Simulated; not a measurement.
# BaSrO2: a two-dimensional strain map, part 3 of 3

This session takes BaSrO2 and sets out to strain the cell in the xy plane and along z independently.

DFT LDA, scalar-relativistic, plane waves, PAW.

## 13. Point p = 0.030, q = 0.030

Input file input.yaml:

```yaml
crystal:
  lattice:
    - [1.9678987068, 1.1361668481, 6.4446975117]
    - [-1.9678987068, 1.1361668481, 6.4446975117]
    - [0.0, -2.2723336962, 6.4446975117]
  atoms:
    - { symbol: Ba, position: [0.0, 0.0, 0.0] }
    - { symbol: Sr, position: [0.5, 0.5, 0.5] }
    - { symbol: O, position: [0.755501, 0.755501, 0.755501] }
    - { symbol: O, position: [0.244499, 0.244499, 0.244499] }
basis:
  ecutwfc: 420
kpoints:
  mp_grid: { grid: [6, 6, 6] }
hamiltonian:
  xc: lda
scf:
  occupations: { method: gaussian, width: 0.05 }
output:
  forces: true
  stress: true
  eigenvalues: true
  write_density: true
  write_potential: true
  elf: true
  volumetric_format: npy
```

Launch:

```console
dft run input.yaml --threads 1 --pin off --max-ram 1228MiB --backend cpu --events-out ev --progress --plain --runs-dir out
```

What it wrote, shortened:

```text
[...]
SCF converged after 6 iterations
Free energy (F): -10339.760296 eV
[...]
E sigma→0 (E₀):  -10339.760296 eV
Fermi energy:    7.717404 eV
[...]
--- Forces (eV/Å), atoms counted from 1 ---
  atom   1  Ba     0.00000000     0.00000000    -0.00000000
  atom   2  Sr     0.00000000     0.00000000     0.00000000
  atom   3  O      0.00000000     0.00000000    -0.20523336
[...]
--- Stress (GPa, compression-positive) ---
      -11.233156       0.000000       0.000000
        0.000000     -11.233156       0.000000
        0.000000       0.000000     -11.218180
  P = ⅓ Tr σ = -11.2282 GPa (-112.282 kbar)
--- Band table (eV; the first three rows and the last of 32) ---
  k-point 0: bands = ["-26.2507", "-19.2050", "-9.1989", "-8.1136", "-8.1136", "-7.9920", "-7.3065", "-3.8886", "-3.8592", "-3.8592", "4.7136", "5.5191", "5.5191", "6.3874", "6.3874", "6.4128", "9.3609", "11.0839", "11.6311", "11.6311"]
[...]
```

Run time: 4.4 s. Hardware: 1 thread of Intel Xeon Platinum 8375C at 2.90GHz (Ice Lake), shared host; peak memory 0.39 GiB.

Axes a, b and c in the maps are those of this run's conventional cell (a, b, c = 3.936, 3.936, 19.334 Å).

Density in a lattice plane of the grid's cell (edges 3.94 and 19.33 Å, at 0.000 of the third edge), which holds Ba and Sr and O.

Ten even steps from ' ' (0.02 e/Å³) to '@' (7.10 e/Å³):
```
..          
            
            
            
@@::      ::
            
            
            
            
..::      ::
            
            
            
            
@@::      ::
            
            
            
..          
  ..      ..
```
Columns run along the first of these edges and rows up along the second, over one cell in 6 and 20 even steps from the bottom left corner. Atoms in the plane (fractional): Ba at (0.00, 0.00), Sr at (0.00, 0.50), O at (0.00, 0.76), O at (0.00, 0.24).

ELF in the same plane.

Values, 12 rows by 6 columns:
```
0.10 0.05 0.30 0.55 0.30 0.05
0.24 0.06 0.13 0.43 0.14 0.06
0.34 0.81 0.30 0.03 0.30 0.81
0.09 0.05 0.48 0.76 0.48 0.05
0.03 0.05 0.29 0.43 0.29 0.05
0.00 0.85 0.17 0.04 0.17 0.85
0.03 0.05 0.29 0.43 0.29 0.05
0.09 0.05 0.48 0.76 0.48 0.05
0.34 0.81 0.30 0.03 0.30 0.81
0.24 0.06 0.14 0.43 0.13 0.06
0.10 0.05 0.30 0.55 0.30 0.05
0.04 0.76 0.49 0.02 0.49 0.76
```
Columns run along the first of these edges and rows up along the second, over one cell in 6 and 12 even steps from the bottom left corner. Atoms in the plane (fractional): Ba at (0.00, 0.00), Sr at (0.00, 0.50), O at (0.00, 0.76), O at (0.00, 0.24).

Both are smooth fields of the valence electrons: close to the nuclei they are not physical.

Maxima of ELF outside the ion cores: 0.83 in the shell around O, 0.6 Å from O.

## 14. At p = -0.030, q = -0.015

Edit input.yaml of step 13 so:

```diff
@@ -2,5 +2,5 @@
   lattice:
-    - [1.9678987068, 1.1361668481, 6.4446975117]
-    - [-1.9678987068, 1.1361668481, 6.4446975117]
-    - [0.0, -2.2723336962, 6.4446975117]
+    - [1.8532638306, 1.0699823715, 6.1631330573]
+    - [-1.8532638306, 1.0699823715, 6.1631330573]
+    - [0.0, -2.139964743, 6.1631330573]
   atoms:
```

Launch:

```console
dft run input.yaml --threads 1 --pin off --max-ram 1228MiB --backend cpu --events-out ev --progress --plain --runs-dir out
```

What it wrote:

```text
Warning: RAYON_NUM_THREADS=1 ignored (pool sized by the plan → 1); use --threads N
basis.fft_grid_basis auto: the FFT boxes are laid along the combinations [[1, -1, 0], [0, 1, 0], [0, -1, 1]] of the cell's own vectors, 3.707, 6.524 and 3.707 Å long. The dense box has 25×45×25 points. Along the cell's own vectors, as sized, it would have 45×45×45, 3.24 times as many. Of the 12 symmetry operations that the crystal satisfies within crystal.symmetry.tolerance (time reversal apart; of a slab, those that keep its plane) the dense box along the cell's own vectors carries 12, and the one as laid loses 8 of those. basis.fft_grid_basis: typed keeps the cell's own vectors: state it where this run's energies or levels are differenced outside the engine with another run's, or held beside a run that keeps those vectors. Those combinations have planes normal to reciprocal vector 3, as the cell's own vectors have. Each planar average written beside output.write_density, output.write_potential has a row for each plane of the box: 25. The volumetric files lie along those combinations, not along the cell's own vectors: a cube or XSF file states them, and fields.json those of NumPy files.
[... 8 set-up lines as earlier in the session ...]
Crystal: 4 atoms, lattice volume = 73.327 Å³
Basis set: ecut = 420 eV, 1443 PW (Γ), FFT grids on a1−a2, a2, −a2+a3
Bands: 20, of which v1, the nominal top of the filled ones, is band 16 counted from 1 (15 counted from 0)
[... 1 set-up line as earlier in the session ...]
Space group: R-3m (ITA 166), of the structure as read, at distance tolerance 4.2e-5 Å
k-points: 32 of 216
[... 13 set-up lines as earlier in the session ...]
SCF iter   1: F=—  HF=-10340.379799 eV  |F-HF|=—  |Δ(HF+E_count)|=         —  Δρ=1.54e-2  dr2=1.81e-1  ethr=1.77e-3  ⟨swp⟩=8.6  Hψ=4077  notcnv=0
preconditioner: auto → none  [insulator: Δε(μ)=2.173 eV  Ē_g=13.168 eV  σ=0.050 eV  W_gap=1.00  n_scr=16 (ndim 8)  ℏωp=22.9 eV  f_vac=0.000  D(μ)=0.00/eV (n_scr^D=0)  ε∞_Penn≈4.0]
SCF iter   2: F=—  HF=-10340.341374 eV  |F-HF|=—  |Δ(HF+E_count)|=   3.84e-2  Δρ=3.10e-3  dr2=2.44e-3  ethr=5.64e-4  ⟨swp⟩=2.4  Hψ=1223  notcnv=0
SCF iter   3: F=—  HF=-10340.340646 eV  |F-HF|=—  |Δ(HF+E_count)|=   7.28e-4  Δρ=1.18e-3  dr2=5.50e-4  ethr=7.63e-6  ⟨swp⟩=2.0  Hψ=1027  notcnv=0
SCF iter   4: F=—  HF=-10340.340534 eV  |F-HF|=—  |Δ(HF+E_count)|=   1.12e-4  Δρ=5.26e-4  dr2=1.45e-4  ethr=1.72e-6  ⟨swp⟩=1.5  Hψ=774  notcnv=0
SCF iter   5: F=—  HF=-10340.340490 eV  |F-HF|=—  |Δ(HF+E_count)|=   4.43e-5  Δρ=1.36e-4  dr2=5.91e-6  ethr=4.54e-7  ⟨swp⟩=2.0  Hψ=783  notcnv=0
SCF iter   6: F=—  HF=-10340.340486 eV  |F-HF|=—  |Δ(HF+E_count)|=   3.17e-6  Δρ=2.16e-5  dr2=1.12e-7  ethr=1.85e-8  ⟨swp⟩=2.4  Hψ=1002  notcnv=0
SCF iter   7: F=-10340.340486 eV  HF=-10340.340486 eV  |F-HF|=3.46e-10  |Δ(HF+E_count)|=  6.37e-10  Δρ=2.05e-6  dr2=1.41e-9  ethr=3.13e-10  ⟨swp⟩=11.0  Hψ=5407  notcnv=0
SCF 1 converged in 7 iterations: F = -10340.340486 eV  dr2 = 1.41e-9
SCF converged after 7 iterations
Free energy (F): -10340.340486 eV
Harris-Foulkes:  -10340.340486 eV  (|F-HF|=3.46e-10)
Internal energy: -10340.340486 eV  (E = F + TS)
E sigma→0 (E₀):  -10340.340486 eV
Fermi energy:    9.471931 eV
--- Per-component energies (eV) ---
  E_band       = -65.173553
  E_kinetic    = 767.032390
  E_local      = -1408.816607  (includes V_loc(G=0)·N_el)
  E_nonlocal   = 366.433119
  E_hartree    = 427.227011
  E_xc         = -487.651616
  E_vxc        = -489.545621  (∫ρ·V_xc dr)
  E_paw        = -7948.358711  (= ΣΔE_a)
  E_vpaw       = -154.736213  (= ΣTr[D̂ρ^β])
  E_aug_tail   = 0.004891  (compensation charges beyond the density's cutoff)
  E_ewald      = -2056.981459
  E_core_change = 0.770494  (= ΣΔE_core)
  E_smearing   = -0.000000  (= −TS)
  E_closure    = -0.000000  (closes the sum)
  Σ components = -10340.340486   (vs F -10340.340486, Δ=0.00e0)
--- Forces (eV/Å), atoms counted from 1 ---
  atom   1  Ba     0.00000000     0.00000000    -0.00000000
  atom   2  Sr     0.00000000     0.00000000     0.00000000
  atom   3  O      0.00000000     0.00000000    -0.05969225
  atom   4  O      0.00000000    -0.00000000     0.05969225
  max |Σ_I F_I| component: 2.08e-17 eV/Å
--- Stress (GPa, compression-positive) ---
       -1.014946       0.000000       0.000000
        0.000000      -1.014946      -0.000000
        0.000000      -0.000000      -2.026711
  P = ⅓ Tr σ = -1.3522 GPa (-13.522 kbar)
--- Band table (eV; the first three rows and the last of 32) ---
  k-point 0: bands = ["-23.8097", "-17.0101", "-7.7638", "-6.3800", "-5.6138", "-5.6138", "-4.9193", "-1.4298", "-1.3563", "-1.3563", "6.2188", "7.0146", "7.0146", "8.1171", "8.1171", "8.1322", "12.1641", "13.1727", "13.8105", "13.8105"]
  k-point 1: bands = ["-23.7908", "-16.9384", "-7.5903", "-6.8159", "-5.6574", "-5.4116", "-5.0480", "-1.7233", "-1.5399", "-1.4828", "6.6010", "7.1613", "7.3660", "7.4812", "7.9607", "7.9986", "12.8416", "13.2055", "13.7253", "14.5214"]
  k-point 2: bands = ["-23.7527", "-16.7886", "-7.4447", "-7.0759", "-5.7427", "-5.7234", "-5.0229", "-2.3107", "-1.7711", "-1.7197", "6.6930", "7.1083", "7.4046", "7.6313", "7.8001", "8.1376", "12.0613", "13.5478", "14.6280", "14.8370"]
  k-point 31: bands = ["-23.8092", "-17.0158", "-7.3683", "-6.9421", "-5.6137", "-5.6137", "-4.7488", "-1.4333", "-1.3588", "-1.3588", "6.8298", "7.1916", "7.4667", "7.4667", "7.5629", "7.5629", "12.7949", "13.8885", "14.4276", "14.5168"]
```

It took 3.5 s on 1 thread of Intel Xeon Platinum 8375C at 2.90GHz (Ice Lake), shared host; peak memory 0.38 GiB.

Axes a, b and c in the maps are those of this run's conventional cell (a, b, c = 3.707, 3.707, 18.489 Å).

Density in a lattice plane of the grid's cell (edges 3.71 and 18.49 Å, at 0.000 of the third edge), which holds Ba and Sr and O.

Values in e/Å³, 12 rows by 6 columns:
```
0.10 0.08 0.15 0.25 0.15 0.08
0.08 0.07 0.18 0.40 0.18 0.07
7.07 1.63 0.15 0.06 0.15 1.62
0.06 0.08 0.32 0.61 0.32 0.08
0.06 0.06 0.15 0.26 0.15 0.06
1.12 2.30 0.18 0.05 0.18 2.30
0.06 0.06 0.15 0.26 0.15 0.06
0.06 0.08 0.32 0.61 0.32 0.08
7.07 1.62 0.15 0.06 0.15 1.63
0.08 0.07 0.18 0.40 0.18 0.07
0.10 0.08 0.15 0.25 0.15 0.08
0.19 1.41 0.32 0.06 0.32 1.41
```
Columns run along the first of these edges and rows up along the second, over one cell in 6 and 12 even steps from the bottom left corner. Atoms in the plane (fractional): Ba at (0.00, 0.00), Sr at (0.00, 0.50), O at (0.00, 0.76), O at (0.00, 0.24).

ELF in the same plane.

Ten even steps from '0' (0.00) to '9' (0.87):
```
971318
003430
001310
860206
393039
722722
005750
001210
941514
092029
941514
001210
005750
722722
393039
860206
001310
003430
981317
086068
```
Columns run along the first of these edges and rows up along the second, over one cell in 6 and 20 even steps from the bottom left corner. Atoms in the plane (fractional): Ba at (0.00, 0.00), Sr at (0.00, 0.50), O at (0.00, 0.76), O at (0.00, 0.24).

Both are smooth fields of the valence electrons: close to the nuclei they are not physical.

Outside the cores ELF peaks at 0.83 in the shell around O, 0.7 Å from O.

## 15. Point p = -0.030, q = 0.015

Edit input.yaml of step 14 so:

```diff
@@ -2,5 +2,5 @@
   lattice:
-    - [1.8532638306, 1.0699823715, 6.1631330573]
-    - [-1.8532638306, 1.0699823715, 6.1631330573]
-    - [0.0, -2.139964743, 6.1631330573]
+    - [1.8532638306, 1.0699823715, 6.3508426935]
+    - [-1.8532638306, 1.0699823715, 6.3508426935]
+    - [0.0, -2.139964743, 6.3508426935]
   atoms:
@@ -22,5 +22 @@
   eigenvalues: true
-  write_density: true
-  write_potential: true
-  elf: true
-  volumetric_format: npy
```

Launch:

```console
dft run input.yaml --threads 1 --pin off --max-ram 1228MiB --backend cpu --events-out ev --progress --plain --runs-dir out
```

What it wrote, shortened:

```text
[...]
SCF converged after 6 iterations
Free energy (F): -10340.279344 eV
[...]
E sigma→0 (E₀):  -10340.279344 eV
Fermi energy:    9.105172 eV
[...]
--- Forces (eV/Å), atoms counted from 1 ---
  atom   1  Ba     0.00000000    -0.00000000    -0.00000000
  atom   2  Sr    -0.00000000    -0.00000000    -0.00000000
  atom   3  O      0.00000000     0.00000000    -0.09849232
  atom   4  O     -0.00000000    -0.00000000     0.09849232
[...]
--- Stress (GPa, compression-positive) ---
       -2.564901       0.000000      -0.000000
        0.000000      -2.564901       0.000000
       -0.000000       0.000000      -6.721853
  P = ⅓ Tr σ = -3.9506 GPa (-39.506 kbar)
--- Band table (eV; the first three rows and the last of 32) ---
  k-point 0: bands = ["-24.2485", "-17.4941", "-8.0290", "-6.6962", "-6.0502", "-6.0502", "-5.3485", "-1.9160", "-1.8394", "-1.8394", "5.9388", "6.8253", "6.8253", "7.7733", "7.8082", "7.8082", "11.5763", "12.5984", "13.4723", "13.4723"]
[...]
```

Wall time 3.1 s (1 thread of Intel Xeon Platinum 8375C at 2.90GHz (Ice Lake), shared host); peak memory 0.38 GiB.

## 16. Variant: ecutwfc left out

Edit input.yaml of step 15 so:

```diff
@@ -10,4 +10,2 @@
     - { symbol: O, position: [0.244499, 0.244499, 0.244499] }
-basis:
-  ecutwfc: 420
 kpoints:
@@ -20,3 +18,3 @@
   forces: true
+  eigenvalues: true
   stress: true
-  eigenvalues: true
```

Launch:

```console
dft run input.yaml --threads 1 --pin off --max-ram 1228MiB --backend cpu --events-out ev --progress --plain --runs-dir out
```

What it wrote, shortened:

```text
Warning: RAYON_NUM_THREADS=1 ignored (pool sized by the plan → 1); use --threads N
[...]
[... 5 set-up lines as earlier in the session ...]
[...]
Crystal: 4 atoms, lattice volume = 75.561 Å³
[...]
--- Stress (GPa, compression-positive) ---
       -2.564901       0.000000      -0.000000
        0.000000      -2.564901       0.000000
       -0.000000       0.000000      -6.721853
  P = ⅓ Tr σ = -3.9506 GPa (-39.506 kbar)
--- Band table (eV; the first three rows and the last of 32) ---
  k-point 0: bands = ["-24.2485", "-17.4941", "-8.0290", "-6.6962", "-6.0502", "-6.0502", "-5.3485", "-1.9160", "-1.8394", "-1.8394", "5.9388", "6.8253", "6.8253", "7.7733", "7.8082", "7.8082", "11.5763", "12.5984", "13.4723", "13.4723"]
[...]
```

It took 3.5 s on 1 thread of Intel Xeon Platinum 8375C at 2.90GHz (Ice Lake), shared host; peak memory 0.38 GiB.

| run | ending | energy change | pressure (GPa) | gap (eV) | force (eV/Å) | cycles | time |
| --- | --- | --- | --- | --- | --- | --- | --- |
| step 15 | converged | 0 | -4.0 | 2.45 | 0.10 | 6 | 3.1 s |
| variant | converged | 0.0 meV/atom | -4.0 | 2.45 | 0.10 | 6 | 3.5 s |

The changed keys (ecutwfc) make no visible difference here (energy 0.0 meV/atom).

## 17. All points together

Energy above the undisturbed cell in meV/atom; points alike by symmetry are filled in, and a dash was not computed:

```csv
p \ q,-0.030,-0.015,0.000,0.015,0.030
-0.030,-40.2,-38.7,-33.2,-23.5,-9.7
-0.015,–,–,–,–,–
0.000,-18.3,–,0.0,–,32.1
0.015,–,–,–,–,–
0.030,41.5,–,68.1,–,106.3
```

Pressure in GPa:

```
 p \ q  -0.030  -0.015  0.000  0.015  0.030
-0.030     0.1    -1.4   -2.7   -4.0   -5.1
-0.015       –       –      –      –      –
 0.000    -4.9       –   -6.9      –   -8.7
 0.015       –       –      –      –      –
 0.030    -8.6       –  -10.0      –  -11.2
```

Gap on the mesh in eV:

| p \ q | -0.030 | -0.015 | 0.000 | 0.015 | 0.030 |
| --- | --- | --- | --- | --- | --- |
| -0.030 | 2.36 | 2.41 | 2.45 | 2.45 | 2.45 |
| -0.015 | – | – | – | – | – |
| 0.000 | 2.49 | – | 2.55 | – | 2.57 |
| 0.015 | – | – | – | – | – |
| 0.030 | 2.56 | – | 2.59 | – | 2.61 |

## 18. What came out

This closing draws on all 3 parts.

```
                                                                        quantity                                                        value
                                                                   highest point                    106.3 meV/atom at (p, q) = (0.030, 0.030)
                                               lowest point away from the origin                           -40.2 meV/atom at (-0.030, -0.030)
step 6, run with occupations.method tetrahedron, width left out (against step 5)                                                 0.0 meV/atom
               step 11, run with mp_grid.shift [0.5, 0.5, 0.5] (against step 10)  0.0 meV/atom; the gap on the mesh goes from 2.56 to 2.65 eV
                            step 16, run with ecutwfc left out (against step 15)                                                 0.0 meV/atom
```

What this shows: Of the points run, the lowest is (-0.030, -0.030), 40.2 meV/atom below the undisturbed cell, which was taken as given and not relaxed at this level. At |p| = |q| = 0.030, points where p and q have the same sign cost 33.1 meV/atom on average, those of opposite sign 15.9: stretching in the plane is cheaper with a contraction along z. The gap on the mesh runs from 2.36 to 2.61 eV over the map.
